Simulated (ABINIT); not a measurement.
# TeRh (P6_3/mmc) in ABINIT: equation of state

How stiff is TeRh in PBE, and what volume does it want? The cell is scaled to several volumes.

Everything below comes from runs of ABINIT 10.8.3 (patched build). Logs are shortened: lines on timing, memory, paths and dates and some standing lists are left out, and cuts for length are marked. The log counts tension as positive stress, the text compression.

## (1) Starting point

Symmetry: P6_3/mmc, No. 194, hexagonal system. The conventional cell has a = 3.990 Å, b = 3.990 Å, c = 5.660 Å, α = 90.00°, β = 90.00°, γ = 120.00°. Around Te (site symmetry -6m2) lie 6 Rh at 2.70 Å. Rh (site symmetry -3m) is surrounded by 6 Te at 2.70 Å and 2 Rh at 2.83 Å.

## (2) Equation of state, PBE

The input, run.abi:

```
# Datasets: one volume each
ndtset 7
getwfk -1
scalecart1 3*0.9795861087
scalecart2 3*0.9864848297
scalecart3 3*0.9932883884
scalecart4 3*1.0000000000
scalecart5 3*1.0066227096
scalecart6 3*1.0131594038
scalecart7 3*1.0196128224

# Pseudopotentials
pp_dirpath "./"
pseudos "Te.GGA_PBE-JTH.xml, Rh.GGA_PBE-JTH.xml"

# Structure
acell 3*1.0 Angstrom
rprim
     3.9900000000     0.0000000000     0.0000000000
    -1.9950000000     3.4554413611     0.0000000000
     0.0000000000     0.0000000000     5.6600000000
ntypat 2
znucl 52 45
natom 4
typat 1 1 2 2
xred
     0.6666666667     0.3333333333     0.7500000000
     0.3333333333     0.6666666667     0.2500000000
     0.0000000000     0.0000000000     0.5000000000
     0.0000000000     0.0000000000     0.0000000000

# Plane-wave basis
ecut 16.0
pawecutdg 32.0

# k points
kptopt 1
ngkpt 8 8 5
nshiftk 1
shiftk 0.0 0.0 0.0

# Exchange and correlation
ixc 11

# Bands and occupations
nband 28
occopt 3
tsmear 0.05 eV

# SCF cycle
nstep 100
tolvrs 1.0e-9

# Output
iomode 3
prtwf 1
prtden 0
prteig 0
prtebands 0
```

Potentials or basis: JTH PAW PBE v2.0.

Run with:

```console
$ abinit run.abi > log 2>&1
```

run.abo:

```text
.Version 10.8.3 of ABINIT
 DATASET    1 : space group P6_3/m m c (#194); Bravais hP (primitive hexag.)
================================================================================
 Values of the parameters that define the memory need for DATASET  1.
     intxc =       0    ionmov =       0      iscf =      17    lmnmax =      18
     lnmax =       6     mgfft =      40  mpssoang =       3    mqgrid =    3001
     natom =       4  nloc_mem =       2    nspden =       1   nspinor =       1
    nsppol =       1      nsym =      24    n1xccc =       1    ntypat =       2
    occopt =       3   xclevel =       2
       mpw =        1532          nfft =       36000          nkpt =          30
 PAW method is used; the additional fine FFT grid is defined by:
   mgfftf=        54    nfftf =     86400
================================================================================
================================================================================
[... 71 lines left out ...]
 DATASET    7 : space group P6_3/m m c (#194); Bravais hP (primitive hexag.)
================================================================================
 Values of the parameters that define the memory need for DATASET  7.
     intxc =       0    ionmov =       0      iscf =      17    lmnmax =      18
     lnmax =       6     mgfft =      40  mpssoang =       3    mqgrid =    3001
     natom =       4  nloc_mem =       2    nspden =       1   nspinor =       1
    nsppol =       1      nsym =      24    n1xccc =       1    ntypat =       2
    occopt =       3   xclevel =       2
       mpw =        1719          nfft =       36000          nkpt =          30
 PAW method is used; the additional fine FFT grid is defined by:
   mgfftf=        60    nfftf =     96000
================================================================================
================================================================================

--------------------------------------------------------------------------------
------------- Echo of variables that govern the present computation ------------
--------------------------------------------------------------------------------
 -outvars: echo values of preprocessed input variables --------
            acell      1.8897261259E+00  1.8897261259E+00  1.8897261259E+00 Bohr
              amu      1.27600000E+02  1.02905500E+02
             ecut      1.60000000E+01 Hartree
           getwfk          -1
              ixc          11
           jdtset        1    2    3    4    5    6    7
         kptrlatt        8    0    0      0    8    0      0    0    5
          kptrlen1     5.23875298E+01
          kptrlen2     5.27564682E+01
          kptrlen3     5.31203174E+01
          kptrlen4     5.34792494E+01
          kptrlen5     5.38334269E+01
          kptrlen6     5.41830044E+01
          kptrlen7     5.45281284E+01
            natom           4
            nband          28
           ndtset           7
            ngfft          30      30      40
          ngfftdg1         40      40      54
          ngfftdg2         40      40      54
          ngfftdg3         40      40      60
          ngfftdg4         40      40      60
          ngfftdg5         40      40      60
          ngfftdg6         40      40      60
          ngfftdg7         40      40      60
             nkpt          30
            nstep         100
             nsym          24
           ntypat           2
           occopt           3
        pawecutdg      3.20000000E+01 Hartree
         pawxcdev           0
           prtden           0
        prtebands           0
           prteig           0
            rprim1     3.9085485737E+00  0.0000000000E+00  0.0000000000E+00
                      -1.9542742869E+00  3.3849023568E+00  0.0000000000E+00
                       0.0000000000E+00  0.0000000000E+00  5.5444573752E+00
            rprim2     3.9360744705E+00  0.0000000000E+00  0.0000000000E+00
                      -1.9680372353E+00  3.4087404826E+00  0.0000000000E+00
                       0.0000000000E+00  0.0000000000E+00  5.5835041361E+00
            rprim3     3.9632206697E+00  0.0000000000E+00  0.0000000000E+00
                      -1.9816103349E+00  3.4322497808E+00  0.0000000000E+00
                       0.0000000000E+00  0.0000000000E+00  5.6220122783E+00
            rprim4     3.9900000000E+00  0.0000000000E+00  0.0000000000E+00
                      -1.9950000000E+00  3.4554413611E+00  0.0000000000E+00
                       0.0000000000E+00  0.0000000000E+00  5.6600000000E+00
            rprim5     4.0164246113E+00  0.0000000000E+00  0.0000000000E+00
                      -2.0082123057E+00  3.4783257458E+00  0.0000000000E+00
                       0.0000000000E+00  0.0000000000E+00  5.6974845363E+00
            rprim6     4.0425060212E+00  0.0000000000E+00  0.0000000000E+00
                      -2.0212530106E+00  3.5009129093E+00  0.0000000000E+00
                       0.0000000000E+00  0.0000000000E+00  5.7344822255E+00
            rprim7     4.0682551614E+00  0.0000000000E+00  0.0000000000E+00
                      -2.0341275807E+00  3.5232123188E+00  0.0000000000E+00
                       0.0000000000E+00  0.0000000000E+00  5.7710085748E+00
          spgroup         194
           tolvrs      1.00000000E-09
           tsmear      1.83746611E-03 Hartree
            typat      1  1  2  2
           useylm           1
           xangst1     1.9542742869E+00  1.1283007856E+00  4.1583430314E+00
                      -4.7019102227E-16  2.2566015712E+00  1.3861143438E+00
                      -3.2545204646E-16 -3.1316637772E-16  2.7722286876E+00
                      -3.2545204646E-16 -3.1316637772E-16 -2.3083440889E-16
           xangst2     1.9680372353E+00  1.1362468275E+00  4.1876281021E+00
                       3.8513682927E-17  2.2724936551E+00  1.3958760340E+00
                       0.0000000000E+00  0.0000000000E+00  2.7917520681E+00
                       0.0000000000E+00  0.0000000000E+00  0.0000000000E+00
           xangst3     1.9816103349E+00  1.1440832603E+00  4.2165092088E+00
                       3.4997543797E-17  2.2881665205E+00  1.4055030696E+00
                       3.6667156993E-17 -3.1754689441E-16  2.8110061392E+00
                       3.6667156993E-17 -3.1754689441E-16  0.0000000000E+00
           xangst4     1.9950000000E+00  1.1518137870E+00  4.2450000000E+00
                       2.5301841715E-16  2.3036275741E+00  1.4150000000E+00
                       1.8457457784E-16 -3.1969254661E-16  2.8300000000E+00
                       1.8457457784E-16 -3.1969254661E-16  0.0000000000E+00
           xangst5     2.0082123057E+00  1.1594419153E+00  4.2731134023E+00
[... 24 lines left out ...]
                       4.7813551323E-16  4.3532252111E+00  2.6739624682E+00
                       3.4879540193E-16 -6.0413135759E-16  5.3479249363E+00
                       3.4879540193E-16 -6.0413135759E-16  0.0000000000E+00
            xcart5     3.7949712604E+00  2.1910276787E+00  8.0750140352E+00
                       2.0114284969E-16  4.3820553575E+00  2.6916713451E+00
                       7.0221074517E-17  1.2162646883E-16  5.3833426901E+00
                       7.0221074517E-17  1.2162646883E-16  0.0000000000E+00
            xcart6     3.8196146212E+00  2.2052555297E+00  8.1274506601E+00
                      -1.0130053641E-16  4.4105110595E+00  2.7091502200E+00
                      -7.8467308532E-33  2.4483254643E-16  5.4183004400E+00
                      -7.8467308532E-33  2.4483254643E-16  1.2031043806E-15
            xcart7     3.8439440327E+00  2.2193021220E+00  8.1792192575E+00
                       6.1521987021E-16  4.4386042440E+00  2.7264064192E+00
                       2.1338175852E-16  1.2319601572E-16  5.4528128383E+00
                       2.1338175852E-16  1.2319601572E-16  0.0000000000E+00
             xred      6.6666666667E-01  3.3333333333E-01  7.5000000000E-01
                       3.3333333333E-01  6.6666666667E-01  2.5000000000E-01
                      -1.2952601954E-16 -9.2518585385E-17  5.0000000000E-01
                      -1.2952601954E-16 -9.2518585385E-17 -4.1633363423E-17
            znucl       52.00000   45.00000

================================================================================

 chkinp: Checking input parameters for consistency, jdtset=   1.

 chkinp: Checking input parameters for consistency, jdtset=   2.
[... 40 lines left out ...]
 getcut: wavevector=  0.0000  0.0000  0.0000  ngfft=  40  40  54
         ecut(hartree)=     32.000   => boxcut(ratio)=   2.02393

--- Pseudopotential description ------------------------------------------------
- pspini: atom type   1  psp file is ./Te.GGA_PBE-JTH.xml
 Pseudopotential format is: paw10
 basis_size (lnmax)=  4 (lmn_size=  8), orbitals=   0   0   1   1
 Spheres core radius: rc_sph= 2.31107438
 Shapefunction is SIN type: shapef(r)=[sin(pi*r/rshp)/(pi*r/rshp)]**2
 Radius for shape functions =  2.10488624
 Compensation charge density is not taken into account in XC energy/potential

- pspini: atom type   2  psp file is ./Rh.GGA_PBE-JTH.xml
 Pseudopotential format is: paw10
 basis_size (lnmax)=  6 (lmn_size= 18), orbitals=   0   0   1   1   2   2
 Spheres core radius: rc_sph= 2.21251062
 Shapefunction is SIN type: shapef(r)=[sin(pi*r/rshp)/(pi*r/rshp)]**2
 Radius for shape functions =  2.00372819
 Compensation charge density is not taken into account in XC energy/potential

   1.21608576E+04                                ecore*ucvol(ha*bohr**3)
--------------------------------------------------------------------------------

[... 1389 lines left out ...]
-Cartesian components of stress tensor (GPa)         [Pressure= -5.0449E-01 GPa]
- sigma(1 1)= -3.45080995E-02  sigma(3 2)=  0.00000000E+00
- sigma(2 2)= -3.45080995E-02  sigma(3 1)=  0.00000000E+00
- sigma(3 3)=  1.58249861E+00  sigma(2 1)=  0.00000000E+00

== END DATASET(S) ==============================================================
================================================================================

 -outvars: echo values of variables after computation  --------
            acell      1.8897261259E+00  1.8897261259E+00  1.8897261259E+00 Bohr
           etotal1    -2.3949856433E+02
           etotal2    -2.3950475592E+02
           etotal3    -2.3950945236E+02
           etotal4    -2.3951287053E+02
           etotal5    -2.3951512687E+02
           etotal6    -2.3951635543E+02
           etotal7    -2.3951665968E+02
            fcart1    -8.5442911702E-31 -6.0840935288E-30 -0.0000000000E+00
                       1.4240485284E-30  5.7552236083E-30 -0.0000000000E+00
                      -2.8480970567E-31  1.6443496024E-31 -0.0000000000E+00
                      -2.8480970567E-31  1.6443496024E-31 -0.0000000000E+00
            fcart2    -0.0000000000E+00 -5.2251208893E-30 -0.0000000000E+00
                      -0.0000000000E+00  5.2251208893E-30 -0.0000000000E+00
                      -0.0000000000E+00 -0.0000000000E+00 -0.0000000000E+00
                      -0.0000000000E+00 -0.0000000000E+00 -0.0000000000E+00
            fcart3    -1.3482278117E-29  5.4487978299E-29 -0.0000000000E+00
                       4.4940927055E-30 -5.9677309566E-29 -0.0000000000E+00
[... 66 lines left out ...]
                       2.5301841715E-16  2.3036275741E+00  1.4150000000E+00
                       1.8457457784E-16 -3.1969254661E-16  2.8300000000E+00
                       1.8457457784E-16 -3.1969254661E-16  0.0000000000E+00
           xangst5     2.0082123057E+00  1.1594419153E+00  4.2731134023E+00
                       1.0644021212E-16  2.3188838305E+00  1.4243711341E+00
                       3.7159392335E-17  6.4361955502E-17  2.8487422682E+00
                       3.7159392335E-17  6.4361955502E-17  0.0000000000E+00
           xangst6     2.0212530106E+00  1.1669709698E+00  4.3008616691E+00
                      -5.3605935284E-17  2.3339419395E+00  1.4336205564E+00
                      -4.1523111448E-33  1.2955980397E-16  2.8672411128E+00
                      -4.1523111448E-33  1.2955980397E-16  6.3665542011E-16
           xangst7     2.0341275807E+00  1.1744041063E+00  4.3282564311E+00
                       3.2556033479E-16  2.3488082126E+00  1.4427521437E+00
                       1.1291676376E-16  6.5192523950E-17  2.8855042874E+00
                       1.1291676376E-16  6.5192523950E-17  0.0000000000E+00
             xred      6.6666666667E-01  3.3333333333E-01  7.5000000000E-01
                       3.3333333333E-01  6.6666666667E-01  2.5000000000E-01
                      -1.2952601954E-16 -9.2518585385E-17  5.0000000000E-01
                      -1.2952601954E-16 -9.2518585385E-17 -4.1633363423E-17
 Calculation completed.
```

Run time: 4.7 min. Hardware: 1 thread of Arm Neoverse V2, shared host; peak memory 0.17 GiB.

What came out:

```yaml
Equilibrium_volume: "20.63 Å³/atom (rough: see the caveat)"
Bulk_modulus_at_fixed_shape_and_positions: 122 GPa (rough)
```

Energy against volume, from the lowest point:
| volume (Å³/atom) | energy (meV/atom) |
| --- | --- |
| 18.338 | 123.10 |
| 18.729 | 80.98 |
| 19.119 | 49.03 |
| 19.509 | 25.78 |
| 19.899 | 10.43 |
| 20.289 | 2.07 |
| 20.679 | 0.00 |

Caveat: pressures at fixed basis lie under the slope of the energies; the minimum lies near or beyond the end of the volumes run; the cell was scaled at fixed shape and fractional positions, which overstates the stiffness of a crystal with free parameters, most of all of layers and chains.
